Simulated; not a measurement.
Input and command of a plane-wave DFT calculation:

```yaml
crystal:
  lattice:
    - [3.309743048, 0.0, 0.0]
    - [0.0, 3.309743048, 0.0]
    - [0.0, 0.0, 3.1111584652]
  atoms:
    - { symbol: Cd, position: [0.5, 0.5, 0.5] }
    - { symbol: Ag, position: [0.0, 0.0, 0.0] }
basis:
  ecutwfc: 420
kpoints:
  mp_grid: { grid: [16, 16, 16] }
hamiltonian:
  xc: pbesol
scf:
  occupations: { method: gaussian, width: 0.1 }
output:
  forces: true
  stress: true
  eigenvalues: true
```

```bash
dft run input.yaml --threads 1 --pin off --max-ram 2560MiB --backend cpu --events-out ev --progress --plain --runs-dir out
```

Processor: Arm Neoverse V2, 1 thread, on a host shared with other jobs.

Question: Estimate time, memory and problem size.

Answer: About 12 s on 1 thread of Arm Neoverse V2, on a shared host, peak memory 0.5 GiB. It solves 24 bands at 405 k points (the mesh reduced by symmetry) with about 699 plane waves, in 6 SCF iterations.
